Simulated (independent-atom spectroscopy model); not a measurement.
**Neutron scattering length density of Ca₂CdAs₂**

Material: Ca₂CdAs₂, density 4.47 g/cm³ (from a cell in the Crystallography Open Database). Calculated from tabulated bound coherent scattering lengths (real part) and cross sections, with absorption scaled as 1/v; nuclear scattering only. The compound holds a resonant absorber, so the scattering length and the 1/v rule are uncertain.

Input settings:

```yaml
task: "neutron"
elements: ["Ca", "Cd", "As"]
counts: [2, 1, 2]
density: 4.47   # g/cm^3
wavelength: 1.798   # A
hydrogen: "none present"
```

Wavelength 1.798 Å.

* Scattering length density: 2.15 × 10⁻⁶ Å⁻²
* Absorption coefficient: 19.9 cm⁻¹
* Incoherent coefficient: 0.0289 cm⁻¹
* N × coherent cross section (no crystal structure): 0.153 cm⁻¹
* 1/e length, absorption and incoherent: 0.502 mm
* X-ray scattering length density at Cu Kα (rₑNΣf₁, Henke): 33.9 × 10⁻⁶ Å⁻²
